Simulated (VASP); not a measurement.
Here is a VASP 6.6.1 calculation.

File INCAR:

```
SYSTEM = HBr
PREC = Accurate
ENCUT = 520
EDIFF = 1E-6
ISMEAR = 0
SIGMA = 0.05
LREAL = .FALSE.
LASPH = .TRUE.
NELM = 100
ALGO = Normal
ISIF = 2
LWAVE = .FALSE.
LCHARG = .FALSE.
GGA = PS
NBANDS = 16
```

KPOINTS

```
regular mesh
0
G
  6 6 4
  0 0 0
```

POSCAR

```
HBr
1.0
    3.0600000000     -2.7200000000      0.0000000000
    3.0600000000      2.7200000000      0.0000000000
    0.0000000000      0.0000000000      5.6140000000
H Br
2 2
Direct
    0.9250000000      0.0750000000      0.8210000000
    0.0750000000      0.9250000000      0.3210000000
    0.7500000000      0.2500000000      0.0000000000
    0.2500000000      0.7500000000      0.5000000000
```

Potentials or basis: VASP PAW PBE potentials, release 64 (H, Br).

The run is started by

```bash
$ cat potpaw_PBE.64/H/POTCAR potpaw_PBE.64/Br/POTCAR > POTCAR
$ mpirun -np 1 vasp_std > vasp.out
```

(1) Predict the band gap on the k mesh.

(2) Estimate the pressure.

(3) Estimate the largest force.

## Answers

(1) 4.62 eV, direct.

(2) 2.7 GPa.

(3) 1.827 eV/Å.

Caveat: the PAW data sets were made with another functional, which shifts forces and pressure a little.

Time and hardware: the PBEsol single point behind this (4 atoms in its input) needed 35 s (wall time) on one MPI rank of AMD EPYC 7R13 (Zen 3). The host was shared, so the time is rough.
